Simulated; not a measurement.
Input for the program (plane-wave DFT, PAW):

```yaml
crystal:
  lattice:
    - [5.6324246428, 0.0, 0.0]
    - [0.0, 5.6324246428, 0.0]
    - [0.0, 0.0, 23.9740884892]
  atoms:
    - { symbol: Al, position: [0.25, 0.25, 0.3336936044] }
    - { symbol: Al, position: [0.25, 0.75, 0.3336936044] }
    - { symbol: Al, position: [0.75, 0.25, 0.3336936044] }
    - { symbol: Al, position: [0.75, 0.75, 0.3336936044] }
    - { symbol: Al, position: [0.5, 0.5, 0.4167567344] }
    - { symbol: Al, position: [0.5, 0.0, 0.4167567344] }
    - { symbol: Al, position: [0.0, 0.5, 0.4167567344] }
    - { symbol: Al, position: [0.0, 0.0, 0.4167567344] }
    - { symbol: Al, position: [0.75, 0.75, 0.4970650951] }
    - { symbol: Al, position: [0.75, 0.25, 0.4970650951] }
    - { symbol: Al, position: [0.25, 0.75, 0.4970650951] }
    - { symbol: Al, position: [0.25, 0.25, 0.4970650951] }
    - { symbol: Al, position: [0.0, 0.0, 0.5829493569] }
    - { symbol: Al, position: [0.0, 0.5, 0.5829493569] }
    - { symbol: Al, position: [0.5, 0.0, 0.5829493569] }
    - { symbol: Al, position: [0.5, 0.5, 0.5829493569] }
    - { symbol: S, position: [0.0, 0.0, 0.7105871606] }
    - { symbol: C, position: [-0.1641507952, 0.2343081735, 0.7105871606] }
    - { symbol: S, position: [-0.328309473, 0.4686401861, 0.7105871606] }
basis:
  ecutwfc: 420
kpoints:
  mp_grid: { grid: [4, 4, 1] }
hamiltonian:
  xc: pbe
  dispersion: d3bj
scf:
  occupations: { method: gaussian, width: 0.1 }
output:
  forces: true
  eigenvalues: true
  write_density: true
  write_potential: true
  elf: true
  volumetric_format: npy
relax:
  adjacent_minimum: "off"
  f_tol: 0.04
  max_steps: 100
  constraints: [{ sites: [0, 1, 2, 3, 4, 5, 6, 7] }]
efield:
  axis: 3
  dipole_correction: true
  ramp_width: 0.04
```

Command:
```bash
dft run input.yaml --threads 2 --pin off --max-ram 6144MiB --backend cpu --events-out ev --progress --plain --runs-dir out
```

The calculation used DFT PBE+D3(BJ), scalar-relativistic, plane waves, PAW.

From the run's log, abridged (iterations and final results):

```
SCF iter   1: F=—  HF=-10654.844367 eV  |F-HF|=—  |Δ(HF+E_count)|=         —  Δρ=3.30e-3  dr2=1.47e0  ethr=1.77e-3  p=-0.079 e·Å  D=-1.88e-2 V/Å  ΔV_dip=0.45 eV  dr2_dipole=5.91e-1  V_vac-E_F(+/−)=4.61/4.16 eV  ⟨swp⟩=11.6  Hψ=3241  notcnv=0  defer=3
efield: sawtooth ramp at fractional position 0.0021 (placed from the atoms, in the widest stretch of the axis that holds none; the zero of the levels goes with the place), width 0.0400; the density the first Hamiltonian is built on has a dipole p = -0.079 e·Å; the dipole correction subtracts the counter field D = -1.88e-2 V/Å, which shifts the + side's vacuum level by +0.45 eV against the − side's; the planar-averaged density in the ramp window peaks in size at 3.6e-5 e/Å³
SCF iter   2: F=—  HF=-10654.816960 eV  |F-HF|=—  |Δ(HF+E_count)|=   2.74e-2  Δρ=5.90e-3  dr2=3.16e0  ethr=1.77e-3  p=0.098 e·Å  D=2.33e-2 V/Å  ΔV_dip=-0.56 eV  dr2_dipole=1.58e0  V_vac-E_F(+/−)=3.78/4.34 eV  ⟨swp⟩=2.8  Hψ=705  notcnv=0  defer=95  recentre
SCF iter   3: F=—  HF=-10654.728620 eV  |F-HF|=—  |Δ(HF+E_count)|=   8.83e-2  Δρ=1.40e-3  dr2=2.95e-1  ethr=1.77e-3  p=-0.022 e·Å  D=-5.23e-3 V/Å  ΔV_dip=0.13 eV  dr2_dipole=1.34e-1  V_vac-E_F(+/−)=4.36/4.23 eV  ⟨swp⟩=2.0  Hψ=642  notcnv=0  defer=9
SCF iter   4: F=—  HF=-10654.705177 eV  |F-HF|=—  |Δ(HF+E_count)|=   2.34e-2  Δρ=9.13e-4  dr2=2.04e-2  ethr=4.61e-4  p=0.028 e·Å  D=6.69e-3 V/Å  ΔV_dip=-0.16 eV  dr2_dipole=4.67e-3  V_vac-E_F(+/−)=4.11/4.27 eV  ⟨swp⟩=1.1  Hψ=574  notcnv=0  defer=77
SCF iter   5: F=—  HF=-10654.704192 eV  |F-HF|=—  |Δ(HF+E_count)|=   9.85e-4  Δρ=2.24e-4  dr2=4.50e-3  ethr=3.18e-5  p=0.025 e·Å  D=5.89e-3 V/Å  ΔV_dip=-0.14 eV  dr2_dipole=2.13e-3  V_vac-E_F(+/−)=4.13/4.27 eV  ⟨swp⟩=2.0  Hψ=554  notcnv=0  defer=82
SCF iter   6: F=—  HF=-10654.703673 eV  |F-HF|=—  |Δ(HF+E_count)|=   5.19e-4  Δρ=6.66e-5  dr2=1.19e-4  ethr=7.02e-6  p=0.033 e·Å  D=7.80e-3 V/Å  ΔV_dip=-0.19 eV  dr2_dipole=1.21e-5  V_vac-E_F(+/−)=4.09/4.28 eV  ⟨swp⟩=2.2  Hψ=562  notcnv=0  defer=82
SCF iter   7: F=—  HF=-10654.703677 eV  |F-HF|=—  |Δ(HF+E_count)|=   3.75e-6  Δρ=4.40e-5  dr2=1.11e-4  ethr=1.86e-7  p=0.034 e·Å  D=8.11e-3 V/Å  ΔV_dip=-0.19 eV  dr2_dipole=3.93e-5  V_vac-E_F(+/−)=4.08/4.28 eV  ⟨swp⟩=2.2  Hψ=738  notcnv=0  defer=84
SCF iter   8: F=-10654.703648 eV  HF=-10654.703669 eV  |F-HF|=2.13e-5  |Δ(HF+E_count)|=   8.04e-6  Δρ=1.13e-5  dr2=1.50e-5  ethr=6.25e-8  p=0.033 e·Å  D=7.91e-3 V/Å  ΔV_dip=-0.19 eV  dr2_dipole=7.51e-6  V_vac-E_F(+/−)=4.09/4.28 eV  ⟨swp⟩=31.5  Hψ=6126  notcnv=0
SCF 1 converged in 8 iterations: F = -10654.703648 eV  dr2 = 1.50e-5
relax step   1: F+E_penalty+E_count = -10654.70364774 eV  Δ(F+E_penalty+E_count) = +0.000e0 eV  max|allowed force component| = 1.702e0 eV/Å  Δτ_max = 0.0000 Å  (8 SCF iters, dr2 threshold 4.00e-5 eV, accepted)
Initial density: handed on by an earlier stage of this run
Initial wavefunctions: those handed on with the density
SCF iter   1: F=—  HF=-10654.801810 eV  |F-HF|=—  |Δ(HF+E_count)|=         —  Δρ=3.27e-3  dr2=5.45e-2  ethr=7.64e-5  p=0.033 e·Å  D=7.91e-3 V/Å  ΔV_dip=-0.19 eV  dr2_dipole=1.75e-3  V_vac-E_F(+/−)=4.08/4.27 eV  ⟨swp⟩=2.0  Hψ=2269  notcnv=0  defer=71
efield: sawtooth ramp at fractional position 0.0021 (handed on by an earlier solve), width 0.0400; the density the first Hamiltonian is built on has a dipole p = 0.033 e·Å; the dipole correction subtracts the counter field D = 7.91e-3 V/Å, which shifts the + side's vacuum level by -0.19 eV against the − side's; the planar-averaged density in the ramp window peaks in size at 3.2e-7 e/Å³
SCF iter   2: F=—  HF=-10654.799099 eV  |F-HF|=—  |Δ(HF+E_count)|=   2.71e-3  Δρ=1.40e-3  dr2=3.01e-2  ethr=7.64e-5  p=0.033 e·Å  D=7.81e-3 V/Å  ΔV_dip=-0.19 eV  dr2_dipole=2.20e-4  V_vac-E_F(+/−)=4.07/4.26 eV  ⟨swp⟩=2.0  Hψ=787  notcnv=0  defer=71
SCF iter   3: F=—  HF=-10654.793739 eV  |F-HF|=—  |Δ(HF+E_count)|=   5.36e-3  Δρ=6.28e-4  dr2=6.35e-3  ethr=4.71e-5  p=0.040 e·Å  D=9.48e-3 V/Å  ΔV_dip=-0.23 eV  dr2_dipole=1.50e-4  V_vac-E_F(+/−)=4.04/4.26 eV  ⟨swp⟩=2.0  Hψ=731  notcnv=0  defer=71
SCF iter   4: F=—  HF=-10654.792548 eV  |F-HF|=—  |Δ(HF+E_count)|=   1.19e-3  Δρ=1.32e-4  dr2=2.89e-4  ethr=9.93e-6  p=0.039 e·Å  D=9.17e-3 V/Å  ΔV_dip=-0.22 eV  dr2_dipole=3.43e-5  V_vac-E_F(+/−)=4.04/4.26 eV  ⟨swp⟩=2.0  Hψ=709  notcnv=0  defer=71
SCF iter   5: F=-10654.792484 eV  HF=-10654.792500 eV  |F-HF|=1.54e-5  |Δ(HF+E_count)|=   4.80e-5  Δρ=3.47e-5  dr2=2.11e-5  ethr=1.56e-7  p=0.037 e·Å  D=8.84e-3 V/Å  ΔV_dip=-0.21 eV  dr2_dipole=1.66e-6  V_vac-E_F(+/−)=4.05/4.26 eV  ⟨swp⟩=28.4  Hψ=6231  notcnv=0
SCF 2 converged in 5 iterations: F = -10654.792484 eV  dr2 = 2.11e-5
relax step   2: F+E_penalty+E_count = -10654.79248426 eV  Δ(F+E_penalty+E_count) = -8.884e-2 eV  max|allowed force component| = 1.088e0 eV/Å  Δτ_max = 0.1953 Å  (5 SCF iters, dr2 threshold 1.00e-4 eV, accepted)
SCF iter   1: F=—  HF=-10654.836220 eV  |F-HF|=—  |Δ(HF+E_count)|=         —  Δρ=3.83e-3  dr2=6.82e-2  ethr=8.90e-4  p=0.037 e·Å  D=8.84e-3 V/Å  ΔV_dip=-0.21 eV  dr2_dipole=3.71e-3  V_vac-E_F(+/−)=4.05/4.26 eV  ⟨swp⟩=5.1  Hψ=1782  notcnv=0  defer=72
efield: sawtooth ramp at fractional position 0.0021 (handed on by an earlier solve), width 0.0400; the density the first Hamiltonian is built on has a dipole p = 0.037 e·Å; the dipole correction subtracts the counter field D = 8.84e-3 V/Å, which shifts the + side's vacuum level by -0.21 eV against the − side's; the planar-averaged density in the ramp window peaks in size at 2.9e-7 e/Å³
SCF iter   2: F=—  HF=-10654.832462 eV  |F-HF|=—  |Δ(HF+E_count)|=   3.76e-3  Δρ=1.57e-3  dr2=4.03e-2  ethr=1.07e-4  p=0.023 e·Å  D=5.48e-3 V/Å  ΔV_dip=-0.13 eV  dr2_dipole=8.10e-4  V_vac-E_F(+/−)=4.12/4.25 eV  ⟨swp⟩=2.1  Hψ=982  notcnv=0  defer=71
SCF iter   3: F=—  HF=-10654.825466 eV  |F-HF|=—  |Δ(HF+E_count)|=   7.00e-3  Δρ=8.28e-4  dr2=1.23e-2  ethr=6.30e-5  p=0.039 e·Å  D=9.26e-3 V/Å  ΔV_dip=-0.22 eV  dr2_dipole=2.06e-4  V_vac-E_F(+/−)=4.03/4.25 eV  ⟨swp⟩=2.0  Hψ=750  notcnv=0  defer=71
SCF iter   4: F=—  HF=-10654.823076 eV  |F-HF|=—  |Δ(HF+E_count)|=   2.39e-3  Δρ=1.88e-4  dr2=5.89e-4  ethr=1.92e-5  p=0.037 e·Å  D=8.74e-3 V/Å  ΔV_dip=-0.21 eV  dr2_dipole=5.46e-5  V_vac-E_F(+/−)=4.04/4.25 eV  ⟨swp⟩=2.0  Hψ=638  notcnv=0  defer=70
SCF iter   5: F=—  HF=-10654.822955 eV  |F-HF|=—  |Δ(HF+E_count)|=   1.21e-4  Δρ=4.18e-5  dr2=2.90e-5  ethr=9.20e-7  p=0.034 e·Å  D=8.15e-3 V/Å  ΔV_dip=-0.20 eV  dr2_dipole=2.95e-6  V_vac-E_F(+/−)=4.05/4.25 eV  ⟨swp⟩=2.0  Hψ=727  notcnv=0  defer=70
SCF iter   6: F=-10654.822952 eV  HF=-10654.822954 eV  |F-HF|=1.51e-6  |Δ(HF+E_count)|=   1.36e-6  Δρ=1.19e-5  dr2=2.55e-6  ethr=4.52e-8  p=0.034 e·Å  D=8.17e-3 V/Å  ΔV_dip=-0.20 eV  dr2_dipole=7.48e-7  V_vac-E_F(+/−)=4.05/4.25 eV  ⟨swp⟩=29.9  Hψ=6014  notcnv=0
SCF 3 converged in 6 iterations: F = -10654.822952 eV  dr2 = 2.55e-6
   ...
SCF iter   2: F=—  HF=-10654.919299 eV  |F-HF|=—  |Δ(HF+E_count)|=   5.51e-3  Δρ=1.44e-3  dr2=3.72e-2  ethr=1.30e-4  p=-0.003 e·Å  D=-6.80e-4 V/Å  ΔV_dip=0.02 eV  dr2_dipole=9.15e-3  V_vac-E_F(+/−)=4.30/4.29 eV  ⟨swp⟩=2.0  Hψ=916  notcnv=0  defer=103
SCF iter   3: F=—  HF=-10654.912598 eV  |F-HF|=—  |Δ(HF+E_count)|=   6.70e-3  Δρ=3.66e-4  dr2=1.78e-3  ethr=5.82e-5  p=-0.017 e·Å  D=-3.93e-3 V/Å  ΔV_dip=0.09 eV  dr2_dipole=4.59e-5  V_vac-E_F(+/−)=4.37/4.28 eV  ⟨swp⟩=2.0  Hψ=677  notcnv=0  defer=103
SCF iter   4: F=—  HF=-10654.912273 eV  |F-HF|=—  |Δ(HF+E_count)|=   3.25e-4  Δρ=7.57e-5  dr2=7.21e-5  ethr=2.79e-6  p=-0.015 e·Å  D=-3.64e-3 V/Å  ΔV_dip=0.09 eV  dr2_dipole=1.07e-6  V_vac-E_F(+/−)=4.37/4.28 eV  ⟨swp⟩=2.2  Hψ=701  notcnv=0  defer=103
SCF iter   5: F=—  HF=-10654.912947 eV  |F-HF|=—  |Δ(HF+E_count)|=   6.74e-4  Δρ=1.83e-5  dr2=3.79e-6  ethr=1.13e-7  p=-0.016 e·Å  D=-3.74e-3 V/Å  ΔV_dip=0.09 eV  dr2_dipole=2.06e-7  V_vac-E_F(+/−)=4.37/4.28 eV  ⟨swp⟩=2.3  Hψ=741  notcnv=0  defer=103
SCF iter   6: F=—  HF=-10654.912948 eV  |F-HF|=—  |Δ(HF+E_count)|=   1.81e-6  Δρ=6.54e-6  dr2=5.42e-7  ethr=5.92e-9  p=-0.016 e·Å  D=-3.72e-3 V/Å  ΔV_dip=0.09 eV  dr2_dipole=3.25e-8  V_vac-E_F(+/−)=4.37/4.28 eV  ⟨swp⟩=2.0  Hψ=713  notcnv=0  defer=103
SCF iter   7: F=-10654.912949 eV  HF=-10654.912949 eV  |F-HF|=4.91e-8  |Δ(HF+E_count)|=   3.51e-7  Δρ=1.81e-6  dr2=3.68e-8  ethr=1.56e-10  p=-0.016 e·Å  D=-3.73e-3 V/Å  ΔV_dip=0.09 eV  dr2_dipole=1.85e-10  V_vac-E_F(+/−)=4.37/4.28 eV  ⟨swp⟩=25.2  Hψ=5365  notcnv=0
SCF 8 converged in 7 iterations: F = -10654.912949 eV  dr2 = 3.68e-8
relax step   8: F+E_penalty+E_count = -10654.91294873 eV  Δ(F+E_penalty+E_count) = -3.871e-3 eV  max|allowed force component| = 1.029e-1 eV/Å  Δτ_max = 0.0633 Å  (7 SCF iters, accepted)
SCF iter   1: F=—  HF=-10654.915533 eV  |F-HF|=—  |Δ(HF+E_count)|=         —  Δρ=8.33e-4  dr2=1.57e-2  ethr=7.77e-5  p=-0.016 e·Å  D=-3.73e-3 V/Å  ΔV_dip=0.09 eV  dr2_dipole=7.47e-3  V_vac-E_F(+/−)=4.37/4.28 eV  ⟨swp⟩=2.1  Hψ=1063  notcnv=0  defer=118
efield: sawtooth ramp at fractional position 0.0021 (handed on by an earlier solve), width 0.0400; the density the first Hamiltonian is built on has a dipole p = -0.016 e·Å; the dipole correction subtracts the counter field D = -3.73e-3 V/Å, which shifts the + side's vacuum level by +0.09 eV against the − side's; the planar-averaged density in the ramp window peaks in size at 3.1e-7 e/Å³
SCF iter   2: F=—  HF=-10654.914260 eV  |F-HF|=—  |Δ(HF+E_count)|=   1.27e-3  Δρ=3.59e-4  dr2=1.52e-3  ethr=2.45e-5  p=-0.030 e·Å  D=-7.23e-3 V/Å  ΔV_dip=0.17 eV  dr2_dipole=4.22e-5  V_vac-E_F(+/−)=4.45/4.28 eV  ⟨swp⟩=2.1  Hψ=770  notcnv=0  defer=118
SCF iter   3: F=—  HF=-10654.914583 eV  |F-HF|=—  |Δ(HF+E_count)|=   3.23e-4  Δρ=1.43e-4  dr2=3.27e-4  ethr=2.37e-6  p=-0.027 e·Å  D=-6.35e-3 V/Å  ΔV_dip=0.15 eV  dr2_dipole=1.45e-6  V_vac-E_F(+/−)=4.43/4.28 eV  ⟨swp⟩=2.2  Hψ=717  notcnv=0  defer=118
SCF iter   4: F=—  HF=-10654.914517 eV  |F-HF|=—  |Δ(HF+E_count)|=   6.54e-5  Δρ=1.78e-5  dr2=3.41e-6  ethr=5.11e-7  p=-0.028 e·Å  D=-6.65e-3 V/Å  ΔV_dip=0.16 eV  dr2_dipole=1.28e-7  V_vac-E_F(+/−)=4.44/4.28 eV  ⟨swp⟩=2.0  Hψ=685  notcnv=0  defer=118
SCF iter   5: F=-10654.914520 eV  HF=-10654.914521 eV  |F-HF|=5.58e-7  |Δ(HF+E_count)|=   3.08e-6  Δρ=6.65e-6  dr2=1.23e-6  ethr=4.42e-9  p=-0.028 e·Å  D=-6.63e-3 V/Å  ΔV_dip=0.16 eV  dr2_dipole=4.93e-8  V_vac-E_F(+/−)=4.44/4.28 eV  ⟨swp⟩=24.8  Hψ=5558  notcnv=0
SCF 9 converged in 5 iterations: F = -10654.914520 eV  dr2 = 1.23e-6
relax step   9: F+E_penalty+E_count = -10654.91452000 eV  Δ(F+E_penalty+E_count) = -1.571e-3 eV  max|allowed force component| = 2.379e-2 eV/Å  Δτ_max = 0.0244 Å  (5 SCF iters, dr2 threshold 2.83e-6 eV, accepted)
SCF iter   1: F=—  HF=-10654.913918 eV  |F-HF|=—  |Δ(HF+E_count)|=         —  Δρ=6.69e-6  dr2=1.09e-6  ethr=1.70e-9  p=-0.028 e·Å  D=-6.63e-3 V/Å  ΔV_dip=0.16 eV  dr2_dipole=2.90e-8  V_vac-E_F(+/−)=4.44/4.28 eV  ⟨swp⟩=1.0  Hψ=1260  notcnv=0
efield: sawtooth ramp at fractional position 0.0021 (handed on by an earlier solve), width 0.0400; the density the first Hamiltonian is built on has a dipole p = -0.028 e·Å; the dipole correction subtracts the counter field D = -6.63e-3 V/Å, which shifts the + side's vacuum level by +0.16 eV against the − side's; the planar-averaged density in the ramp window peaks in size at 3.2e-7 e/Å³
SCF iter   2: F=—  HF=-10654.914521 eV  |F-HF|=—  |Δ(HF+E_count)|=   6.03e-4  Δρ=4.89e-6  dr2=3.86e-7  ethr=1.70e-9  p=-0.028 e·Å  D=-6.67e-3 V/Å  ΔV_dip=0.16 eV  dr2_dipole=3.77e-8  V_vac-E_F(+/−)=4.44/4.28 eV  ⟨swp⟩=2.0  Hψ=713  notcnv=0
SCF iter   3: F=-10654.914521 eV  HF=-10654.914521 eV  |F-HF|=3.92e-8  |Δ(HF+E_count)|=   6.61e-9  Δρ=1.45e-6  dr2=7.68e-8  ethr=1.56e-10  p=-0.028 e·Å  D=-6.65e-3 V/Å  ΔV_dip=0.16 eV  dr2_dipole=8.86e-9  V_vac-E_F(+/−)=4.44/4.28 eV  ⟨swp⟩=11.4  Hψ=3833  notcnv=0
SCF 10 converged in 3 iterations: F = -10654.914521 eV  dr2 = 7.68e-8
relax step  10: F+E_penalty+E_count = -10654.91452088 eV  Δ(F+E_penalty+E_count) = -8.745e-7 eV  max|allowed force component| = 2.377e-2 eV/Å  Δτ_max = 0.0000 Å  (3 SCF iters, accepted)
WARN: The output density's exchange-correlation potential varies sharply where the density is thin. Do not read a vacuum level from v_tot or v_xc, or from such a field of the output density. On a cell that repeats whose density bears no net charge and no dipole along the vacuum's axis use v_es (v_loc + v_h of the components); under efield.dipole_correction with no amplitude use v_es + v_field, which holds any external_charges[].barrier, or the levels of the report's work_function block, which leave it out; under a non-zero efield.amplitude the vacuum is tilted and has no level; on a cell that repeats and bears such a dipole with no correction it is tilted too, and efield.dipole_correction wi ...
SCF converged after 3 iterations
Free energy (F): -10654.914521 eV
Harris-Foulkes:  -10654.914521 eV  (|F-HF|=3.92e-8)
Internal energy: -10654.879760 eV  (E = F + TS)
E sigma→0 (E₀):  -10654.897141 eV
Entropy (-TS):   -0.034761 eV (-1.830 meV/atom)
Fermi energy:    0.672416 eV
Dipole field:    D = -0.006585 V/Å  (p = -0.027678 e·Å, saw-weighted, corrected)
Work function:   Φ+ = 4.4351 eV   Φ− = 4.2772 eV
Levels:          The Fermi level and band energies are counted from a zero that moves with the ramp; work functions are not
--- Per-component energies (eV) ---
  E_band       = -285.111989
  E_kinetic    = 653.819374
  E_local      = -14005.773093  (includes V_loc(G=0)·N_el)
  E_nonlocal   = 254.358861
  E_hartree    = 6786.255447
  E_xc         = -868.473382
  E_vxc        = -684.524474  (∫ρ·V_xc dr)
  E_paw        = -8777.570994  (= ΣΔE_a)
  E_vpaw       = -75.471531  (= ΣTr[D̂ρ^β])
  E_aug_tail   = -0.000023  (compensation charges beyond the density's cutoff)
  E_efield     = 0.000091  (sawtooth field / dipole correction)
  E_vefield    = -0.039256  (∫n·V_field dr)
  E_ewald      = 5307.136009
  E_disp       = -4.632051  (pairwise vdW)
  E_smearing   = -0.034761  (= −TS)
--- Forces (eV/Å), atoms counted from 1 ---
  atom   1  Al    -0.00027116     0.00080039    -0.16593882
  atom   2  Al     0.00039099    -0.00034342    -0.15615011
  atom   3  Al     0.00053347    -0.00002707    -0.16637777
  atom   4  Al    -0.00068247    -0.00033153    -0.16617392
  atom   5  Al     0.03929398    -0.03980333     0.19467343
  atom   6  Al     0.06811527     0.06616051     0.13913605
  atom   7  Al    -0.06584766    -0.06851878     0.13743994
  atom   8  Al    -0.03885574     0.03903724     0.19512175
  atom   9  Al     0.00014644    -0.00038904     0.00038529
  atom  10  Al    -0.00017451     0.00053957    -0.00190054
  atom  11  Al    -0.00036136     0.00015960    -0.00293806
  atom  12  Al     0.00029955    -0.00014223    -0.00025265
  atom  13  Al    -0.00357457     0.00371728    -0.00657550
  atom  14  Al     0.00201319     0.00215666     0.00021247
  atom  15  Al    -0.00373612    -0.00300193     0.00112215
  atom  16  Al     0.00329457    -0.00312685    -0.00466980
  atom  17  S      0.02210312    -0.02155101     0.00289500
  atom  18  C      0.00010113     0.00089090    -0.00349577
  atom  19  S     -0.02280807     0.02377050     0.00344244
--- Band table (eV; the first three rows and the last of 10) ---
  k-point 0: bands = ["-16.4658", "-14.3160", "-10.2299", "-8.8875", "-8.2624", "-6.6297", "-6.1759", "-5.6882", "-5.6723", "-5.6706", "-5.5615", "-5.0942", "-4.5477", "-4.2492", "-4.2202", "-4.2039", "-4.1988", "-3.3901", "-2.9832", "-2.7972", "-2.1375", "-2.1286", "-1.9856", "-1.8617", "-1.8587", "-1.6105", "-1.1906", "-0.5080", "-0.5008", "-0.4632", "-0.4090", "0.6820", "0.6905", "0.7790", "0.8601", "1.0764", "1.2604", "1.2696", "1.3577", "1.5355", "2.1472", "2.4252", "2.8791", "3.0759", "3.0835", "3.1743", "3.5089", "3.5822", "4.0831", "4.1842", "4.3039"]
  k-point 1: bands = ["-16.4566", "-14.3339", "-9.9400", "-8.6385", "-8.1662", "-7.6401", "-6.4925", "-6.3329", "-5.9597", "-5.3938", "-5.3534", "-5.0278", "-4.6487", "-4.0457", "-3.9566", "-3.9356", "-3.2331", "-3.2031", "-3.1694", "-3.1548", "-2.8037", "-2.5260", "-1.8420", "-1.8204", "-1.7772", "-1.7377", "-1.6047", "-0.9345", "-0.8738", "0.1255", "0.2252", "0.3940", "0.9592", "1.0173", "1.1062", "1.4092", "1.4422", "1.7404", "1.8755", "2.6517", "2.8802", "2.9020", "3.0912", "3.1733", "3.2943", "3.3545", "3.5463", "3.6180", "4.3426", "4.6296", "4.8097"]
  k-point 2: bands = ["-16.4473", "-14.3520", "-9.0868", "-9.0633", "-8.2990", "-7.6734", "-7.5716", "-6.3340", "-5.7120", "-5.3464", "-4.7572", "-4.7421", "-4.5730", "-4.5407", "-4.5329", "-4.4895", "-3.3453", "-3.1427", "-3.1290", "-3.1109", "-2.8800", "-2.4802", "-2.1649", "-2.1179", "-1.1623", "-1.0772", "-0.9845", "-0.8592", "-0.1896", "-0.1743", "-0.1421", "0.0448", "1.0022", "1.1997", "1.3116", "1.4853", "1.7901", "2.0610", "2.1148", "2.3014", "3.2565", "3.2716", "3.5470", "3.7344", "3.9770", "4.0472", "4.3363", "4.3498", "4.3649", "4.3877", "4.4260"]
  k-point 9: bands = ["-16.4311", "-14.3783", "-8.2983", "-7.9485", "-7.9399", "-7.9120", "-7.8596", "-6.6821", "-6.5336", "-6.5212", "-6.4635", "-6.0165", "-5.1810", "-5.0535", "-4.3929", "-4.3562", "-4.2331", "-3.9824", "-2.8233", "-1.7551", "-1.5826", "-1.4743", "-1.2479", "-0.9432", "0.2294", "0.2402", "0.2816", "0.2961", "0.3613", "0.6617", "0.8060", "1.3388", "1.5825", "1.5844", "1.6712", "1.6898", "1.6983", "1.7716", "1.8268", "1.8773", "1.9181", "2.2760", "3.2434", "3.2854", "3.2947", "3.3270", "3.5095", "3.5300", "3.5877", "3.6139", "3.8769"]
--- Relaxed structure (10 steps of the walk, 9 accepted, 0 SCFs on fresh bases) ---
  F+E_penalty+E_count = -10654.91452088 eV   max|allowed force component| = 2.377e-2 eV/Å
  atoms:
    - { symbol: Al, position: [0.25, 0.25, 0.3336936044] }
    - { symbol: Al, position: [0.25, 0.75000000, 0.3336936044] }
    - { symbol: Al, position: [0.75000000, 0.25, 0.3336936044] }
    - { symbol: Al, position: [0.75000000, 0.75000000, 0.3336936044] }
    - { symbol: Al, position: [0.5, 0.5, 0.4167567344] }
    - { symbol: Al, position: [0.5, 0.0, 0.4167567344] }
    - { symbol: Al, position: [0.0, 0.5, 0.4167567344] }
    - { symbol: Al, position: [0.0, 0.0, 0.4167567344] }
    - { symbol: Al, position: [0.75012358, 0.74987130, 0.49786426] }
    - { symbol: Al, position: [0.75010960, 0.24986223, 0.49897144] }
    - { symbol: Al, position: [0.25009538, 0.74980884, 0.49638825] }
    - { symbol: Al, position: [0.25006261, 0.24985905, 0.49787373] }
    - { symbol: Al, position: [-0.00912017, 0.00908227, 0.58630638] }
    - { symbol: Al, position: [0.01355733, 0.51306271, 0.58096940] }
    - { symbol: Al, position: [0.48684257, -0.01373376, 0.58092110] }
    - { symbol: Al, position: [0.50957633, 0.49034733, 0.58629718] }
    - { symbol: S, position: [-0.05445549, 0.05240548, 0.69585545] }
    - { symbol: C, position: [-0.24984662, 0.24747364, 0.70856915] }
    - { symbol: S, position: [-0.44515243, 0.44264261, 0.69593011] }
```

The relaxation met its thresholds.

It took 3.9 min on 2 threads of Arm Neoverse V1, on a shared host, peak memory 1 GiB.

Spin polarisation was left out, and a magnetic state may lie lower.